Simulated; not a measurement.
# LuAs (Fm-3m): further runs, part 2 of 2

The steps go on from the part before.

## (3) Relaxation of cell and atoms, PBEsol, target pressure 5 GPa, at which the enthalpy is minimised

Contents of input.yaml:

```yaml
crystal:
  lattice:
    - [0.0, 2.838190747, 2.838190747]
    - [2.838190747, 0.0, 2.838190747]
    - [2.838190747, 2.838190747, 0.0]
  atoms:
    - { symbol: Lu, position: [0.5, 0.5, 0.5] }
    - { symbol: As, position: [0.0, 0.0, 0.0] }
kpoints:
  mp_grid: { grid: [8, 8, 8] }
scf:
  occupations: { method: fermi_dirac, width: 0.05 }
hamiltonian:
  xc: pbesol
  pseudopotentials: { kind: all_electron, lapw: { basis_error: 0.001 } }
output:
  forces: true
  stress: true
relax:
  f_tol: 0.005
  max_steps: 60
  cell: { p_target: 5 }
```

Potentials or basis: all-electron LAPW, scalar-relativistic.

Run with:

```bash
$ dft run input.yaml --threads 1 --pin off --max-ram 3072MiB --backend cpu --events-out ev --progress --plain --runs-dir out
```

Output:

```text
Warning: RAYON_NUM_THREADS=1 ignored (pool sized by the plan → 1); use --threads N
The last accepted step is kept in <dir> (removed where the run ends without a failure and the disk answers)
LAPW: plane waves up to 8.336 Å⁻¹, error target 1.0e-3 eV per atom; small_component_spin mean_spin; As in spheres of 1.298 Å, 23 of its electrons in bands, Dirac shells []; Lu in spheres of 1.455 Å, 41 of its electrons in bands, Dirac shells [] (how accurate: hamiltonian.pseudopotentials.lapw.basis_error, Limitations)
Engine: dft, x86_64-unknown-linux-gnu
Pseudopotentials: kind: all_electron
Pseudopotential: Lu, LAPW, valence charge 41, lapw/all_electron/scalar/gaussian/Lu, Koelling and Harmon's equation, gaussian nucleus
Pseudopotential: As, LAPW, valence charge 23, lapw/all_electron/scalar/gaussian/As, Koelling and Harmon's equation, gaussian nucleus
Functional definition: PBEsol
  exchange = pbesol_x
  correlation = pbesol_c
Crystal: 2 atoms, lattice volume = 45.725 Å³
Basis set: ecut = 264.76284057739053 eV, 459 PW (Γ), exchange–correlation at level 2
Bands: 39, of which v1, the nominal top of the filled ones, is band 32 counted from 1 (31 counted from 0)
Symmetry: 48 space group operations
Space group: Fm-3m (ITA 225), of the structure as read, at distance tolerance 3.6e-5 Å
k-points: 29 of 512
Non-local potential: Lu, projectors of the file, none
Non-local potential: As, projectors of the file, none
Initial density: superposition of atomic densities (chi_scale 0.1, normalization cell, long waves kept (reshape's long-wave potential 0.00 eV rms))
Initial wavefunctions: plane waves of lowest kinetic energy (no species holds an atomic orbital)
Functional: x = pbesol(κ = 0.804, μ = 0.12345679012345678), c = pbesol(β = 0.046)
iter 1 solved again at ethr=1.65e-3 eV; its pass at ethr=1.00e-1 eV (dr2=1.06e0 eV) is discarded
SCF iter   1: F=—  HF=-457606.249559 eV  |F-HF|=—  |Δ(HF+E_count)|=         —  Δρ=3.36e-2  dr2=1.06e0  ethr=1.65e-3  ⟨swp⟩=2.0  Hψ=6847  notcnv=0
preconditioner: auto → none  [insulator: Δε(μ)=0.228 eV  Ē_g=13.941 eV  σ=0.050 eV  W_gap=0.80  n_scr=14 (ndim 8)  ℏωp=29.1 eV  f_vac=0.012  D(μ)=0.11/eV (n_scr^D=0)  ε∞_Penn≈5.3]
iter 2 solved again at ethr=2.73e-5 eV; its pass at ethr=1.65e-3 eV (dr2=1.75e-2 eV) is discarded
SCF iter   2: F=—  HF=-457605.977522 eV  |F-HF|=—  |Δ(HF+E_count)|=   2.72e-1  Δρ=7.67e-3  dr2=1.75e-2  ethr=2.73e-5  ⟨swp⟩=2.0  Hψ=5783  notcnv=0
SCF iter   3: F=—  HF=-457605.900705 eV  |F-HF|=—  |Δ(HF+E_count)|=   7.68e-2  Δρ=5.61e-3  dr2=1.80e-2  ethr=2.73e-5  ⟨swp⟩=3.0  Hψ=3750  notcnv=0
SCF iter   4: F=—  HF=-457605.889244 eV  |F-HF|=—  |Δ(HF+E_count)|=         —  Δρ=3.10e-3  dr2=5.44e-3  ethr=2.73e-5  ⟨swp⟩=2.0  Hψ=3365  notcnv=0
the basis was enlarged: its passes take 101.4 KiB over the memory plan, 1 of 1 planned eigensolver slots
SCF iter   5: F=—  HF=-457605.889419 eV  |F-HF|=—  |Δ(HF+E_count)|=   1.75e-4  Δρ=6.77e-4  dr2=1.61e-4  ethr=8.50e-6  ⟨swp⟩=2.0  Hψ=3364  notcnv=0
SCF iter   6: F=—  HF=-457605.889376 eV  |F-HF|=—  |Δ(HF+E_count)|=   4.29e-5  Δρ=1.09e-4  dr2=3.25e-6  ethr=2.52e-7  ⟨swp⟩=2.0  Hψ=3365  notcnv=0
SCF iter   7: F=—  HF=-457605.889378 eV  |F-HF|=—  |Δ(HF+E_count)|=   1.98e-6  Δρ=9.38e-6  dr2=2.45e-8  ethr=5.08e-9  ⟨swp⟩=2.3  Hψ=3374  notcnv=0
SCF iter   8: F=-457605.889378 eV  HF=-457605.889378 eV  |F-HF|=5.24e-10  |Δ(HF+E_count)|=   3.09e-8  Δρ=1.88e-6  dr2=1.48e-9  ethr=3.82e-11  ⟨swp⟩=3.0  Hψ=3447  notcnv=0
SCF 1 converged in 8 iterations: F = -457605.889378 eV  dr2 = 1.48e-9
relax step   1: F+E_penalty+E_count = -457605.88937818 eV  Δ(F+E_penalty+E_count) = +0.000e0 eV  max|allowed force component| = 4.191e-30 eV/Å  Δτ_max = 0.0000 Å  P = -2.796 GPa  Ω = 45.725 Å³  (8 SCF iters, accepted)
Crystal: 2 atoms, lattice volume = 39.359 Å³
Basis set: ecut = 292.5955335232704 eV, 459 PW (Γ), exchange–correlation at level 2
[... 10 lines left out ...]
SCF iter   6: F=—  HF=-457605.733528 eV  |F-HF|=—  |Δ(HF+E_count)|=   4.84e-8  Δρ=2.73e-5  dr2=1.46e-7  ethr=5.02e-9  ⟨swp⟩=2.0  Hψ=3284  notcnv=0
SCF iter   7: F=-457605.733528 eV  HF=-457605.733528 eV  |F-HF|=1.63e-9  |Δ(HF+E_count)|=   9.58e-8  Δρ=3.10e-6  dr2=1.62e-9  ethr=2.29e-10  ⟨swp⟩=2.0  Hψ=3284  notcnv=0
SCF 2 converged in 7 iterations: F = -457605.733528 eV  dr2 = 1.62e-9
relax step   2: F+E_penalty+E_count = -457605.73352832 eV  Δ(F+E_penalty+E_count) = +1.558e-1 eV  max|allowed force component| = 2.761e-30 eV/Å  Δτ_max = 0.0000 Å  P = +12.354 GPa  Ω = 39.359 Å³  (7 SCF iters, accepted)
Crystal: 2 atoms, lattice volume = 42.211 Å³
Basis set: ecut = 279.25935266728084 eV, 459 PW (Γ), exchange–correlation at level 2
iter 1 solved again at ethr=1.00e-5 eV; its pass at ethr=1.00e-1 eV (dr2=6.41e-3 eV) is discarded
SCF iter   1: F=—  HF=-457605.881290 eV  |F-HF|=—  |Δ(HF+E_count)|=         —  Δρ=2.73e-3  dr2=6.43e-3  ethr=1.00e-5  ⟨swp⟩=3.1  Hψ=5714  notcnv=0
preconditioner: auto → none  [insulator: Δε(μ)=0.213 eV  Ē_g=21.529 eV  σ=0.050 eV  W_gap=0.53  n_scr=14 (ndim 8)  ℏωp=35.2 eV  f_vac=0.041  D(μ)=0.30/eV (n_scr^D=0)  ε∞_Penn≈3.7]
[... 20 lines left out ...]
relax step   4: F+E_penalty+E_count = -457605.87028643 eV  Δ(F+E_penalty+E_count) = +7.775e-3 eV  max|allowed force component| = 2.128e-30 eV/Å  Δτ_max = 0.0000 Å  P = +4.948 GPa  Ω = 41.941 Å³  (6 SCF iters, accepted)
Crystal: 2 atoms, lattice volume = 41.921 Å³
Basis set: ecut = 280.5475447180824 eV, 459 PW (Γ), exchange–correlation at level 2
iter 1 solved again at ethr=5.13e-10 eV; its pass at ethr=1.00e-1 eV (dr2=3.28e-7 eV) is discarded
SCF iter   1: F=—  HF=-457605.869653 eV  |F-HF|=—  |Δ(HF+E_count)|=         —  Δρ=1.92e-5  dr2=3.07e-7  ethr=5.13e-10  ⟨swp⟩=4.2  Hψ=5796  notcnv=0
preconditioner: auto → Kerker (q_TF=auto, 2.928 Å⁻¹)  [metal: Δε(μ)=0.149 eV  Ē_g=21.513 eV  σ=0.050 eV  W_gap=0.48  n_scr=14 (ndim 8)  ℏωp=35.4 eV  f_vac=0.038  D(μ)=0.32/eV (n_scr^D=0)]
SCF iter   2: F=—  HF=-457605.869653 eV  |F-HF|=—  |Δ(HF+E_count)|=   1.03e-7  Δρ=1.23e-5  dr2=1.30e-7  ethr=4.79e-10  ⟨swp⟩=2.0  Hψ=3332  notcnv=0
SCF iter   3: F=-457605.869653 eV  HF=-457605.869653 eV  |F-HF|=6.97e-8  |Δ(HF+E_count)|=   6.69e-9  Δρ=7.08e-6  dr2=4.38e-8  ethr=2.03e-10  ⟨swp⟩=2.0  Hψ=3332  notcnv=0
SCF 5 converged in 3 iterations: F = -457605.869653 eV  dr2 = 4.38e-8
relax step   5: F+E_penalty+E_count = -457605.86965273 eV  Δ(F+E_penalty+E_count) = +6.337e-4 eV  max|allowed force component| = 2.124e-30 eV/Å  Δτ_max = 0.0000 Å  P = +4.998 GPa  Ω = 41.921 Å³  (3 SCF iters, accepted)
iter 1 solved again at ethr=5.45e-11 eV; its pass at ethr=1.00e-1 eV (dr2=3.49e-8 eV) is discarded
SCF iter   1: F=—  HF=-457605.869652 eV  |F-HF|=—  |Δ(HF+E_count)|=         —  Δρ=6.74e-6  dr2=3.49e-8  ethr=5.45e-11  ⟨swp⟩=2.4  Hψ=5233  notcnv=0
preconditioner: auto → Kerker (q_TF=auto, 2.928 Å⁻¹)  [metal: Δε(μ)=0.149 eV  Ē_g=21.514 eV  σ=0.050 eV  W_gap=0.48  n_scr=14 (ndim 8)  ℏωp=35.4 eV  f_vac=0.038  D(μ)=0.32/eV (n_scr^D=0)]
SCF iter   2: F=-457605.869652 eV  HF=-457605.869652 eV  |F-HF|=8.42e-8  |Δ(HF+E_count)|=   2.10e-9  Δρ=6.13e-6  dr2=3.04e-8  ethr=5.45e-11  ⟨swp⟩=2.1  Hψ=3334  notcnv=0
SCF 6 converged in 2 iterations: F = -457605.869652 eV  dr2 = 3.04e-8
relax step   6: F+E_penalty+E_count = -457605.86965214 eV  Δ(F+E_penalty+E_count) = +5.925e-7 eV  max|allowed force component| = 2.206e-30 eV/Å  Δτ_max = 0.0000 Å  P = +4.999 GPa  Ω = 41.921 Å³  stress off target by 1.04e-3 GPa  SCF on the basis re-selected at this cell (its energy is not comparable with the rows above)  (2 SCF iters)
basis re-selected at this cell: Δ(F+E_penalty+E_count) = +5.925e-7 eV, ΔP = +0.001 GPa vs the last step (what re-selecting the basis moved, after the strain that the cell walked since its last selection, with what the two solves' SCF thresholds leave and, on support functions, any second-order correction that the steps lacked; it is no measure of the basis error at this ecutwfc). This SCF's stress stands 1.04e-3 GPa from its target on what of the cell is left free (relax.cell.stress_tol is 5.00e-2 GPa) and its largest allowed force component is 2.21e-30 eV/Å (relax.f_tol is 5.00e-3 eV/Å): within both
SCF converged after 2 iterations
Free energy (F): -457605.869652 eV
Harris-Foulkes:  -457605.869652 eV  (|F-HF|=8.42e-8)
Internal energy: -457605.867108 eV  (E = F + TS)
E sigma→0 (E₀):  -457605.868380 eV
Entropy (-TS):   -0.002544 eV (-1.272 meV/atom)
Fermi energy:    15.974808 eV
--- Per-component energies (eV) ---
  E_band       = -4799.297117
  E_kinetic    = 502189.659163
  E_xc         = -10328.615720
  E_electrostatic = -949466.910551  (all electrons and nuclei)
  E_smearing   = -0.002544  (= −TS)
  E_closure    = 0.000000  (closes the sum)
  E_atoms      = -457592.940040  (free atoms, spherical and without spin; not in F)
  Σ components = -457605.869652   (vs F -457605.869652, Δ=0.00e0)
  Basis errors (estimates in eV, not in F): energy 3.8e-4 per atom: plane waves 3.6e-4 (2.0e-4 summed), levels above the bands 9.7e-74, relativity 2.5e-8, radial functions 2.3e-5, core shells 8.1e-8; eigenvalues (radial functions only) 1.2e-6; not estimated: angular momenta, meshes, grids; target (lapw.basis_error) 1.0e-3; muffin-tin radii As 1.261 Å, Lu 1.414 Å
--- Forces (eV/Å), atoms counted from 1 ---
  atom   1  Lu    -0.00000000     0.00000000     0.00000000
  atom   2  As     0.00000000    -0.00000000     0.00000000
  max |Σ_I F_I| component: 4.00e-30 eV/Å
--- Stress (GPa, compression-positive) ---
        4.998963      -0.000000      -0.000000
       -0.000000       4.998963      -0.000000
       -0.000000      -0.000000       4.998963
  P = ⅓ Tr σ = 4.9990 GPa (49.990 kbar)
--- Relaxed structure (5 steps of the walk, 5 accepted, 1 SCFs on fresh bases) ---
  F+E_penalty+E_count = -457605.86965214 eV   max|allowed force component| = 2.206e-30 eV/Å   (the final SCF, on the basis selected at the relaxed cell)
  cell:  # Å, volume = 41.9209 Å³
    - [3.582683443578425e-35, 2.757191047416238, 2.757191047416238]
    - [2.757191047416238, -6.170177069379376e-34, 2.757191047416238]
    - [2.757191047416238, 2.757191047416238, -4.171835851933265e-34]
  atoms:
    - { symbol: Lu, position: [0.5, 0.5, 0.5] }
    - { symbol: As, position: [-2.8274026719665742e-36, -1.272331202383997e-35, -2.686032538366401e-35] }
```

Wall time 37 s (1 thread of AMD EPYC 7R43 (Zen 3), shared host); peak memory 0.38 GiB.

What came out:

```yaml
Free_energy: -457605.8697 eV
Relaxed_volume: 20.96 Å³/atom
Relaxed_cell: a = 3.899 Å, b = 3.899 Å, c = 3.899 Å, α = 60.00°, β = 60.00°, γ = 60.00°
Space_group_after_relaxing_to_0.05_Å: Fm-3m (No. 225)
Energy_change_on_relaxing_the_enthalpy_is_what_falls: +9.9 meV/atom
Ionic_steps: 6
Pressure_after_relaxing: 5.0 GPa
```

The path:
```tsv
step	energy change (eV)	largest force (eV/Å)	volume (Å³)
1	0.0000	0.0000	45.73
2	0.1558	0.0000	39.36
3	0.0113	0.0000	42.21
4	0.0191	0.0000	41.94
5	0.0197	0.0000	41.92
6	0.0197	0.0000	41.92
```

Final structure:
```
Lu As
1.0
     0.00000    2.75719    2.75719
     2.75719    0.00000    2.75719
     2.75719    2.75719    0.00000
Lu As
1 1
Cartesian
  2.7572 2.7572 2.7572
  0.0000 0.0000 0.0000
```

Spin-orbit coupling is left out, which matters for the levels of Lu.

## (4) Relaxation of cell and atoms, PBEsol, target pressure 10 GPa, at which the enthalpy is minimised

Edit input.yaml of step 3 so:

```diff
@@ -21,2 +21,2 @@
   max_steps: 60
-  cell: { p_target: 5 }
+  cell: { p_target: 10 }
```

Run with:

```bash
$ dft run input.yaml --threads 1 --pin off --max-ram 3072MiB --backend cpu --events-out ev --progress --plain --runs-dir out
```

Wall time 31 s (1 thread of AMD EPYC 7R43 (Zen 3), shared host); peak memory 0.37 GiB.

The run converged. Its results:

* Free energy: -457605.7857 eV
* Relaxed volume: 20.05 Å³/atom
* Relaxed cell: a = 3.842 Å, b = 3.842 Å, c = 3.842 Å, α = 60.00°, β = 60.00°, γ = 60.00°
* Space group after relaxing (to 0.05 Å): Fm-3m (No. 225)
* Energy change on relaxing (the enthalpy is what falls): +51.8 meV/atom
* Ionic steps: 5
* Pressure after relaxing: 10.0 GPa

Step by step:
| step | energy change (eV) | largest force (eV/Å) | volume (Å³) |
| --- | --- | --- | --- |
| 1 | 0.0000 | 0.0000 | 45.73 |
| 2 | 0.1558 | 0.0000 | 39.36 |
| 3 | 0.0963 | 0.0000 | 40.23 |
| 4 | 0.1036 | 0.0000 | 40.11 |
| 5 | 0.1036 | 0.0000 | 40.11 |

Final structure:
```yaml
crystal:
  lattice:
    - [0.00000, 2.71687, 2.71687]
    - [2.71687, 0.00000, 2.71687]
    - [2.71687, 2.71687, 0.00000]
  atoms:
    - { symbol: Lu, position: [0.50000, 0.50000, 0.50000] }
    - { symbol: As, position: [0.00000, 0.00000, 0.00000] }
```

The run has no spin-orbit coupling, so splittings on Lu are missing.

## (5) Overview

```tsv
cell	pressure (GPa)
relaxed	0.0
relaxed to 5 GPa	5.0
relaxed to 10 GPa	10.0
```

Alike in all rows: task relaxation of cell and atoms; level PBEsol; potentials or basis all-electron LAPW, scalar-relativistic; no spin polarisation; k mesh 8 × 8 × 8; smearing fermi-dirac 0.05 eV; basis error allowed 0.001 eV/atom.

Compare energies only between runs with the same functional and basis.
